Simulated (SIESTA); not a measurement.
Cu3Pt under changes of volume

One of the cells (12.766 Å³/atom); the others are scaled copies at fixed shape and fractional positions:

```
CELL_PARAMETERS angstrom
3.71000 0.00000 0.00000
0.00000 3.71000 0.00000
0.00000 0.00000 3.71000
ATOMIC_POSITIONS crystal
Pt 0.00000 0.00000 0.00000
Cu 0.50000 0.50000 0.00000
Cu 0.50000 0.00000 0.50000
Cu 0.00000 0.50000 0.50000
```

```yaml
Program: SIESTA 5.4.2
Functional: LDA
Potentials_or_basis: PseudoDojo 0.4 standard (LDA files)
Basis: DZP (energy shift 0.003 Ry; two zetas on semicore shells)
Grid_cutoff: 800 Ry
Energy_shift: 0.003 Ry
k_mesh: 7 × 7 × 7
Occupations: fermi-dirac, width 0.05 eV
Spin: no spin polarisation
```

| volume (Å³/atom) | energy over the lowest point (meV/atom) | pressure (GPa) |
| --- | --- | --- |
| 12.000 | 0.00 | 0.0 |
| 12.256 | 3.67 | -4.6 |
| 12.511 | 14.10 | -8.4 |
| 12.766 | 30.28 | -11.9 |
| 13.022 | 51.71 | -14.9 |
| 13.277 | ? | ? |
| 13.532 | 107.60 | -20.0 |

What does the run at 13.277 Å³/atom give?

Energy over the lowest point 77.61 meV/atom; pressure -17.6 GPa.

Worked out: A Birch-Murnaghan fit of order 3 (a polynomial in V^(-2/3)) to the other rows has its minimum at 12.00 Å³/atom, just outside them, with B0 = V·E''(V) = 222 GPa and B' = 4.9. It gives 77.66 meV/atom at 13.277 Å³/atom, against the run's 77.61, and -dE/dV = -17.6 GPa, against -17.6.

Energies are extrapolated to zero smearing.

Caveats: short orbitals over semicore shells can move pressures by several GPa; the basis of atomic orbitals isn't converged, which shifts pressures, moduli and gaps.

Cost: 7 timed runs behind this (LDA single point; inputs of 4 atoms) took 55 to 71 s of wall time each (median 58 s), on one thread of Intel Xeon 6975P-C (Granite Rapids). Launch command of the longest: `siesta Cu3Pt.fdf > Cu3Pt.out 2>&1`. The hosts were shared with other jobs.
